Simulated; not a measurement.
input.yaml

```yaml
crystal:
  lattice:
    - [-2.2904427462, 3.0156709955, 4.6131638766]
    - [2.2904427462, -3.0156709955, 4.6131638766]
    - [2.2904427462, 3.0156709955, -4.6131638766]
  atoms:
    - { symbol: Sr, position: [0.7008187987, 0.2008187987, 0.5] }
    - { symbol: Sr, position: [0.2991812013, 0.7991812013, 0.5] }
    - { symbol: Cd, position: [0.0, 0.0, 0.0] }
    - { symbol: Pt, position: [0.7258472356, 0.5, 0.2258472356] }
    - { symbol: Pt, position: [0.2741527644, 0.5, 0.7741527644] }
basis:
  ecutwfc: 420
kpoints:
  mp_grid: { grid: [10, 10, 10] }
hamiltonian:
  xc: pbe
  dispersion: d3bj
scf:
  occupations: { method: gaussian, width: 0.1 }
output:
  forces: true
  stress: true
  eigenvalues: true
relax:
  adjacent_minimum: "off"
  f_tol: 0.005
  max_steps: 50
  cell: { stress_tol: 0.05 }
```

It can be run as
```bash
dft run input.yaml --threads 1 --pin off --backend cpu --events-out ev --progress --plain --runs-dir out  # memory cap (--max-ram) not shown
```

Theory: DFT PBE+D3(BJ), scalar-relativistic, plane waves, PAW.

From the run's log, abridged:

```
Pseudopotentials: kind: paw
Pseudopotential: Sr, paw, valence charge 10, recommended cutoff 420 eV (normal)
Pseudopotential: Cd, paw, valence charge 20, recommended cutoff 420 eV (normal)
Pseudopotential: Pt, paw, valence charge 18, recommended cutoff 420 eV (normal)
Functional definition: PBE
Crystal: 5 atoms, lattice volume = 127.457 Å³
Basis set: ecut = 420 eV, 2499 PW (Γ), exchange–correlation on 80×80×80 points (8 copies of the dense FFT grid, shifted against one another)
Bands: 46, of which v1, the nominal top of the filled ones, is band 38 counted from 1 (37 counted from 0)
Symmetry: 8 space group operations
Space group: Immm (ITA 71), of the structure as read, at distance tolerance 5.0e-5 Å
k-points: 171 of 1000
Initial density: superposition of atomic densities (neutral atoms: chi_scale 0, normalization atom), corrected by the library's trained network
Initial wavefunctions: pseudopotential atomic-orbital guess
Functional: x = pbe(κ = 0.804, μ = 0.21951497), c = pbe(β = 0.06672455)
SCF iter   1: F=—  HF=-40394.741747 eV  |F-HF|=—  |Δ(HF+E_count)|=         —  Δρ=1.93e-3  dr2=4.69e-3  ethr=1.77e-3  ⟨swp⟩=9.7  Hψ=37010  notcnv=0
SCF iter   2: F=—  HF=-40394.748672 eV  |F-HF|=—  |Δ(HF+E_count)|=   6.93e-3  Δρ=1.57e-3  dr2=5.61e-3  ethr=6.18e-6  ⟨swp⟩=3.1  Hψ=17645  notcnv=0
SCF iter   3: F=—  HF=-40394.748047 eV  |F-HF|=—  |Δ(HF+E_count)|=   6.25e-4  Δρ=7.95e-4  dr2=1.59e-3  ethr=6.18e-6  ⟨swp⟩=2.0  Hψ=9195  notcnv=0
SCF iter   4: F=—  HF=-40394.747870 eV  |F-HF|=—  |Δ(HF+E_count)|=   1.77e-4  Δρ=5.11e-4  dr2=6.02e-4  ethr=2.09e-6  ⟨swp⟩=2.0  Hψ=9709  notcnv=0
SCF iter   5: F=—  HF=-40394.747770 eV  |F-HF|=—  |Δ(HF+E_count)|=   9.93e-5  Δρ=1.21e-4  dr2=4.43e-5  ethr=7.93e-7  ⟨swp⟩=2.0  Hψ=9620  notcnv=0
SCF iter   6: F=—  HF=-40394.747769 eV  |F-HF|=—  |Δ(HF+E_count)|=   1.57e-6  Δρ=3.71e-5  dr2=4.47e-6  ethr=5.82e-8  ⟨swp⟩=2.0  Hψ=9726  notcnv=0
SCF iter   7: F=—  HF=-40394.747768 eV  |F-HF|=—  |Δ(HF+E_count)|=   5.06e-7  Δρ=1.52e-5  dr2=4.28e-7  ethr=5.88e-9  ⟨swp⟩=2.1  Hψ=10679  notcnv=0
SCF iter   8: F=—  HF=-40394.747768 eV  |F-HF|=—  |Δ(HF+E_count)|=   4.61e-8  Δρ=8.14e-6  dr2=1.99e-7  ethr=1.32e-10  ⟨swp⟩=10.5  Hψ=35727  notcnv=0
SCF iter   9: F=-40394.747768 eV  HF=-40394.747768 eV  |F-HF|=4.66e-8  |Δ(HF+E_count)|=   2.59e-8  Δρ=4.09e-6  dr2=5.38e-8  ethr=1.32e-10  ⟨swp⟩=4.0  Hψ=24348  notcnv=0
SCF 1 converged in 9 iterations: F = -40394.747768 eV  dr2 = 5.38e-8
relax step   1: F+E_penalty+E_count = -40394.74776803 eV  Δ(F+E_penalty+E_count) = +0.000e0 eV  max|allowed force component| = 6.942e-3 eV/Å  Δτ_max = 0.0000 Å  P = -2.759 GPa  Ω = 127.457 Å³  (9 SCF iters, dr2 threshold 1.00e-7 eV, accepted)
Crystal: 5 atoms, lattice volume = 119.343 Å³
Basis set: ecut = 420 eV, 2309 PW (Γ), exchange–correlation on 80×80×80 points (8 copies of the dense FFT grid, shifted against one another)
Initial density: handed on by an earlier stage of this run
Initial wavefunctions: those handed on with the density
SCF iter   1: F=—  HF=-40394.831142 eV  |F-HF|=—  |Δ(HF+E_count)|=         —  Δρ=9.67e-3  dr2=2.44e-1  ethr=3.15e-4  ⟨swp⟩=1.0  Hψ=36964  notcnv=0
SCF iter   2: F=—  HF=-40394.789442 eV  |F-HF|=—  |Δ(HF+E_count)|=   4.17e-2  Δρ=2.79e-3  dr2=1.54e-2  ethr=3.15e-4  ⟨swp⟩=2.0  Hψ=10454  notcnv=0
SCF iter   3: F=—  HF=-40394.787183 eV  |F-HF|=—  |Δ(HF+E_count)|=   2.26e-3  Δρ=1.62e-3  dr2=5.80e-3  ethr=2.03e-5  ⟨swp⟩=1.3  Hψ=7916  notcnv=0
SCF iter   4: F=—  HF=-40394.785438 eV  |F-HF|=—  |Δ(HF+E_count)|=   1.75e-3  Δρ=3.55e-4  dr2=3.32e-4  ethr=7.64e-6  ⟨swp⟩=2.0  Hψ=10074  notcnv=0
SCF iter   5: F=—  HF=-40394.785370 eV  |F-HF|=—  |Δ(HF+E_count)|=   6.77e-5  Δρ=1.84e-4  dr2=3.80e-5  ethr=4.37e-7  ⟨swp⟩=2.0  Hψ=10977  notcnv=0
SCF iter   6: F=—  HF=-40394.785361 eV  |F-HF|=—  |Δ(HF+E_count)|=   9.28e-6  Δρ=4.38e-5  dr2=4.26e-6  ethr=5.00e-8  ⟨swp⟩=2.0  Hψ=13481  notcnv=0
SCF iter   7: F=-40394.785361 eV  HF=-40394.785361 eV  |F-HF|=1.82e-7  |Δ(HF+E_count)|=   6.94e-8  Δρ=1.25e-5  dr2=4.26e-7  ethr=6.58e-10  ⟨swp⟩=8.5  Hψ=36105  notcnv=0
SCF 2 converged in 7 iterations: F = -40394.785361 eV  dr2 = 4.26e-7
relax step   2: F+E_penalty+E_count = -40394.78536052 eV  Δ(F+E_penalty+E_count) = -3.759e-2 eV  max|allowed force component| = 8.771e-2 eV/Å  Δτ_max = 0.0038 Å  P = +1.663 GPa  Ω = 119.343 Å³  energy of the carried Pulay correction = +1.549e-3 eV  (7 SCF iters, dr2 threshold 5.00e-7 eV, accepted)
Crystal: 5 atoms, lattice volume = 122.108 Å³
Basis set: ecut = 420 eV, 2389 PW (Γ), exchange–correlation on 80×80×80 points (8 copies of the dense FFT grid, shifted against one another)
SCF iter   1: F=—  HF=-40394.805174 eV  |F-HF|=—  |Δ(HF+E_count)|=         —  Δρ=3.46e-3  dr2=3.23e-2  ethr=4.18e-5  ⟨swp⟩=1.7  Hψ=36344  notcnv=0
SCF iter   2: F=—  HF=-40394.799584 eV  |F-HF|=—  |Δ(HF+E_count)|=   5.59e-3  Δρ=1.06e-3  dr2=2.33e-3  ethr=4.18e-5  ⟨swp⟩=2.0  Hψ=9543  notcnv=0
SCF iter   3: F=—  HF=-40394.799211 eV  |F-HF|=—  |Δ(HF+E_count)|=   3.72e-4  Δρ=5.95e-4  dr2=7.91e-4  ethr=3.06e-6  ⟨swp⟩=1.5  Hψ=7991  notcnv=0
SCF iter   4: F=—  HF=-40394.798971 eV  |F-HF|=—  |Δ(HF+E_count)|=   2.40e-4  Δρ=1.25e-4  dr2=4.39e-5  ethr=1.04e-6  ⟨swp⟩=2.0  Hψ=10267  notcnv=0
SCF iter   5: F=—  HF=-40394.798963 eV  |F-HF|=—  |Δ(HF+E_count)|=   8.08e-6  Δρ=6.30e-5  dr2=4.42e-6  ethr=5.78e-8  ⟨swp⟩=2.0  Hψ=10923  notcnv=0
SCF iter   6: F=-40394.798962 eV  HF=-40394.798962 eV  |F-HF|=1.90e-7  |Δ(HF+E_count)|=   1.14e-6  Δρ=1.46e-5  dr2=4.38e-7  ethr=6.58e-10  ⟨swp⟩=8.2  Hψ=36246  notcnv=0
SCF 3 converged in 6 iterations: F = -40394.798962 eV  dr2 = 4.38e-7
relax step   3: F+E_penalty+E_count = -40394.79896150 eV  Δ(F+E_penalty+E_count) = -1.360e-2 eV  max|allowed force component| = 2.372e-2 eV/Å  Δτ_max = 0.0038 Å  P = -0.115 GPa  Ω = 122.108 Å³  energy of the carried Pulay correction = +1.010e-3 eV  (6 SCF iters, dr2 threshold 5.00e-7 eV, accepted)
Crystal: 5 atoms, lattice volume = 121.896 Å³
SCF iter   1: F=—  HF=-40394.799342 eV  |F-HF|=—  |Δ(HF+E_count)|=         —  Δρ=3.12e-4  dr2=1.79e-4  ethr=2.14e-7  ⟨swp⟩=3.0  Hψ=38902  notcnv=0
SCF iter   2: F=—  HF=-40394.799328 eV  |F-HF|=—  |Δ(HF+E_count)|=   1.42e-5  Δρ=1.35e-4  dr2=2.04e-5  ethr=2.14e-7  ⟨swp⟩=2.0  Hψ=9657  notcnv=0
SCF iter   3: F=—  HF=-40394.799318 eV  |F-HF|=—  |Δ(HF+E_count)|=   1.03e-5  Δρ=6.36e-5  dr2=6.73e-6  ethr=2.69e-8  ⟨swp⟩=1.0  Hψ=7866  notcnv=0
SCF iter   4: F=—  HF=-40394.799316 eV  |F-HF|=—  |Δ(HF+E_count)|=   1.78e-6  Δρ=1.34e-5  dr2=4.66e-7  ethr=8.85e-9  ⟨swp⟩=2.1  Hψ=11204  notcnv=0
SCF iter   5: F=-40394.799316 eV  HF=-40394.799316 eV  |F-HF|=1.45e-8  |Δ(HF+E_count)|=   7.52e-8  Δρ=4.87e-6  dr2=2.63e-8  ethr=1.15e-10  ⟨swp⟩=6.3  Hψ=34313  notcnv=0
SCF 4 converged in 5 iterations: F = -40394.799316 eV  dr2 = 2.63e-8
relax step   4: F+E_penalty+E_count = -40394.79931564 eV  Δ(F+E_penalty+E_count) = -3.541e-4 eV  max|allowed force component| = 1.179e-2 eV/Å  Δτ_max = 0.0020 Å  P = -0.016 GPa  Ω = 121.896 Å³  energy of the carried Pulay correction = +1.051e-3 eV  (5 SCF iters, dr2 threshold 8.76e-8 eV, accepted)
Crystal: 5 atoms, lattice volume = 121.811 Å³
Basis set: ecut = 420 eV, 2381 PW (Γ), exchange–correlation on 80×80×80 points (8 copies of the dense FFT grid, shifted against one another)
SCF iter   1: F=—  HF=-40394.799425 eV  |F-HF|=—  |Δ(HF+E_count)|=         —  Δρ=3.35e-4  dr2=1.14e-4  ethr=1.53e-7  ⟨swp⟩=3.0  Hψ=37019  notcnv=0
SCF iter   2: F=—  HF=-40394.799417 eV  |F-HF|=—  |Δ(HF+E_count)|=   7.36e-6  Δρ=1.77e-4  dr2=3.05e-5  ethr=1.50e-7  ⟨swp⟩=2.0  Hψ=8832  notcnv=0
SCF iter   3: F=—  HF=-40394.799402 eV  |F-HF|=—  |Δ(HF+E_count)|=   1.51e-5  Δρ=3.12e-5  dr2=1.67e-6  ethr=4.01e-8  ⟨swp⟩=2.0  Hψ=10066  notcnv=0
SCF iter   4: F=—  HF=-40394.799404 eV  |F-HF|=—  |Δ(HF+E_count)|=   2.13e-6  Δρ=9.52e-6  dr2=1.65e-7  ethr=2.20e-9  ⟨swp⟩=2.0  Hψ=10713  notcnv=0
SCF iter   5: F=—  HF=-40394.799404 eV  |F-HF|=—  |Δ(HF+E_count)|=   1.62e-8  Δρ=2.96e-6  dr2=1.52e-8  ethr=2.17e-10  ⟨swp⟩=2.0  Hψ=12123  notcnv=0
SCF iter   6: F=-40394.799404 eV  HF=-40394.799404 eV  |F-HF|=1.03e-9  |Δ(HF+E_count)|=   1.67e-9  Δρ=1.19e-6  dr2=1.76e-9  ethr=1.14e-11  ⟨swp⟩=5.0  Hψ=27841  notcnv=0
SCF 5 converged in 6 iterations: F = -40394.799404 eV  dr2 = 1.76e-9
relax step   5: F+E_penalty+E_count = -40394.79940445 eV  Δ(F+E_penalty+E_count) = -8.881e-5 eV  max|allowed force component| = 9.926e-3 eV/Å  Δτ_max = 0.0032 Å  P = +0.013 GPa  Ω = 121.811 Å³  energy of the carried Pulay correction = +1.067e-3 eV  (6 SCF iters, dr2 threshold 8.69e-9 eV, accepted)
Crystal: 5 atoms, lattice volume = 121.824 Å³
SCF iter   1: F=—  HF=-40394.799432 eV  |F-HF|=—  |Δ(HF+E_count)|=         —  Δρ=6.01e-5  dr2=3.72e-6  ethr=2.53e-8  ⟨swp⟩=3.0  Hψ=39205  notcnv=0
SCF iter   2: F=—  HF=-40394.799434 eV  |F-HF|=—  |Δ(HF+E_count)|=   1.89e-6  Δρ=3.53e-5  dr2=1.38e-6  ethr=4.89e-9  ⟨swp⟩=1.0  Hψ=7872  notcnv=0
SCF iter   3: F=—  HF=-40394.799434 eV  |F-HF|=—  |Δ(HF+E_count)|=   3.01e-7  Δρ=4.81e-6  dr2=3.52e-8  ethr=1.82e-9  ⟨swp⟩=2.0  Hψ=11897  notcnv=0
SCF iter   4: F=-40394.799434 eV  HF=-40394.799434 eV  |F-HF|=1.62e-9  |Δ(HF+E_count)|=  2.69e-10  Δρ=2.20e-6  dr2=6.23e-9  ethr=1.54e-11  ⟨swp⟩=6.1  Hψ=32460  notcnv=0
SCF 6 converged in 4 iterations: F = -40394.799434 eV  dr2 = 6.23e-9
relax step   6: F+E_penalty+E_count = -40394.79943408 eV  Δ(F+E_penalty+E_count) = -2.962e-5 eV  max|allowed force component| = 5.964e-4 eV/Å  Δτ_max = 0.0005 Å  P = +0.002 GPa  Ω = 121.824 Å³  energy of the carried Pulay correction = +1.065e-3 eV  (4 SCF iters, dr2 threshold 1.17e-8 eV, accepted)
Initial wavefunctions: pseudopotential atomic-orbital guess (no wavefunctions were taken with the density)
SCF iter   1: F=—  HF=-40394.798280 eV  |F-HF|=—  |Δ(HF+E_count)|=         —  Δρ=9.17e-5  dr2=1.74e-6  ethr=4.25e-6  ⟨swp⟩=3.1  Hψ=55942  notcnv=0
SCF iter   2: F=—  HF=-40394.798284 eV  |F-HF|=—  |Δ(HF+E_count)|=   3.85e-6  Δρ=4.66e-5  dr2=4.68e-7  ethr=2.30e-9  ⟨swp⟩=2.9  Hψ=15931  notcnv=0
SCF iter   3: F=—  HF=-40394.798284 eV  |F-HF|=—  |Δ(HF+E_count)|=   3.11e-7  Δρ=9.52e-6  dr2=2.89e-8  ethr=6.15e-10  ⟨swp⟩=2.0  Hψ=13588  notcnv=0
SCF iter   4: F=—  HF=-40394.798284 eV  |F-HF|=—  |Δ(HF+E_count)|=   1.52e-8  Δρ=1.52e-6  dr2=1.21e-9  ethr=3.80e-11  ⟨swp⟩=2.0  Hψ=14190  notcnv=0
SCF iter   5: F=—  HF=-40394.798284 eV  |F-HF|=—  |Δ(HF+E_count)|=  4.00e-10  Δρ=4.63e-7  dr2=2.51e-10  ethr=1.59e-12  ⟨swp⟩=2.1  Hψ=13633  notcnv=0
SCF iter   6: F=—  HF=-40394.798284 eV  |F-HF|=—  |Δ(HF+E_count)|=  2.18e-11  Δρ=2.13e-7  dr2=6.59e-11  ethr=1.00e-12  ⟨swp⟩=1.0  Hψ=7866  notcnv=0
SCF iter   7: F=-40394.798284 eV  HF=-40394.798284 eV  |F-HF|=1.46e-11  |Δ(HF+E_count)|=  7.28e-12  Δρ=5.27e-8  dr2=5.23e-12  ethr=1.00e-12  ⟨swp⟩=5.4  Hψ=28277  notcnv=0
SCF 7 converged in 7 iterations: F = -40394.798284 eV  dr2 = 5.23e-12
SCF converged after 7 iterations
Free energy (F): -40394.798284 eV
Harris-Foulkes:  -40394.798284 eV  (|F-HF|=1.46e-11)
Internal energy: -40394.787085 eV  (E = F + TS)
E sigma→0 (E₀):  -40394.792685 eV
Entropy (-TS):   -0.011199 eV (-2.240 meV/atom)
Fermi energy:    13.044459 eV
--- Per-component energies (eV) ---
  E_band       = -1123.638253
  E_kinetic    = 2278.142275
  E_local      = -9714.800036  (includes V_loc(G=0)·N_el)
  E_nonlocal   = 837.022081
  E_hartree    = 3915.431250
  E_xc         = -1050.172303
  E_vxc        = -1155.492242  (∫ρ·V_xc dr)
  E_paw        = -28380.324539  (= ΣΔE_a)
  E_vpaw       = -1199.373260  (= ΣTr[D̂ρ^β])
  E_aug_tail   = 0.000398  (compensation charges beyond the density's cutoff)
  E_ewald      = -8277.879761
  E_disp       = -2.206450  (pairwise vdW)
  E_smearing   = -0.011199  (= −TS)
--- Forces (eV/Å), atoms counted from 1 ---
  atom   1  Sr     0.00000000     0.00000000    -0.00060545
  atom   2  Sr     0.00000000     0.00000000     0.00060545
  atom   3  Cd     0.00000000     0.00000000     0.00000000
  atom   4  Pt     0.00000000    -0.00046364     0.00000000
  atom   5  Pt     0.00000000     0.00046364     0.00000000
--- Stress (GPa, compression-positive) ---
        0.012186       0.000000       0.000000
        0.000000       0.005078       0.000000
        0.000000       0.000000       0.000570
  P = ⅓ Tr σ = 0.0059 GPa (0.059 kbar)
--- Band table (eV; the first three rows and the last of 171) ---
  k-point 0: bands = ["-89.6607", "-84.8415", "-84.8331", "-50.7822", "-50.6986", "-50.6487", "-39.2060", "-39.0799", "-39.0634", "-39.0484", "-39.0315", "-39.0243", "-22.1567", "-22.0955", "-4.4494", "-4.3149", "-4.2751", "-4.1351", "-4.1232", "-4.0816", "4.2072", "4.2940", "4.3823", "4.3881", "4.3991", "6.1568", "9.0564", "9.1860", "9.3391", "9.3603", "9.9243", "10.4516", "10.6038", "10.6072", "11.4453", "11.7232", "12.9859", "13.4488", "13.6376", "13.9861", "14.2791", "14.8481", "14.9925", "15.5367", "17.7402", "18.3194"]
  k-point 1: bands = ["-89.6607", "-84.8414", "-84.8331", "-50.7822", "-50.6986", "-50.6487", "-39.2042", "-39.0799", "-39.0635", "-39.0483", "-39.0316", "-39.0261", "-22.1544", "-22.0972", "-4.4355", "-4.3205", "-4.2718", "-4.1608", "-4.1281", "-4.0788", "4.2224", "4.2840", "4.3838", "4.3885", "4.3958", "6.2974", "9.0144", "9.2552", "9.3636", "9.4319", "9.9867", "10.4033", "10.5901", "10.5998", "11.3831", "11.5272", "12.4686", "13.4107", "13.6311", "14.3448", "14.4109", "14.9243", "15.1732", "15.3693", "17.8720", "18.1403"]
  k-point 2: bands = ["-89.6607", "-84.8413", "-84.8332", "-50.7822", "-50.6986", "-50.6487", "-39.1993", "-39.0798", "-39.0638", "-39.0479", "-39.0320", "-39.0310", "-22.1484", "-22.1017", "-4.4126", "-4.3393", "-4.2486", "-4.2344", "-4.1290", "-4.0718", "4.2540", "4.2602", "4.3713", "4.3894", "4.4057", "6.7110", "8.9303", "9.4393", "9.4563", "9.6009", "10.1188", "10.2840", "10.5413", "10.5730", "11.0551", "11.2260", "11.9639", "12.9825", "13.6424", "14.3465", "14.5224", "15.0010", "15.4128", "15.7325", "18.0375", "18.1075"]
  k-point 170: bands = ["-89.6607", "-84.8415", "-84.8331", "-50.7822", "-50.6986", "-50.6487", "-39.2060", "-39.0799", "-39.0634", "-39.0486", "-39.0314", "-39.0243", "-22.1349", "-22.1145", "-4.5032", "-4.3951", "-4.2944", "-4.1010", "-4.0908", "-4.0587", "4.2135", "4.2993", "4.3420", "4.3701", "4.3821", "7.2540", "8.9915", "9.1315", "9.5072", "9.6397", "10.0810", "10.2465", "10.2678", "10.4343", "10.5066", "11.3461", "11.5027", "11.7081", "14.2130", "14.8045", "15.7906", "15.9318", "16.7500", "17.4696", "17.7155", "17.8530"]
--- Relaxed structure (6 steps of the walk, 6 accepted, 1 SCFs on fresh bases) ---
  F+E_penalty+E_count = -40394.79828442 eV   max|allowed force component| = 6.055e-4 eV/Å   (the final SCF, on the basis selected at the relaxed cell)
  cell:  # Å, volume = 121.8238 Å³
    - [-2.27067865, 2.97107919, 4.51442411]
    - [2.27067865, -2.97107919, 4.51442411]
    - [2.27067865, 2.97107919, -4.51442411]
  atoms:
    - { symbol: Sr, position: [0.70099943, 0.20099943, 0.49999999] }
    - { symbol: Sr, position: [0.29900056, 0.79900056, 0.5] }
    - { symbol: Cd, position: [0.0, 0.0, 0.0] }
    - { symbol: Pt, position: [0.72768273, 0.49999999, 0.22768273] }
    - { symbol: Pt, position: [0.27231726, 0.5, 0.77231726] }
```

The relaxation met its thresholds.

Spin–orbit coupling is left out, which can shift energies with elements as heavy as these.

Cost: the PBE+D3(BJ) cell relaxation behind this (5 atoms in its input) took 6.4 min of wall time on one thread (processor not recorded). The program was a development build.
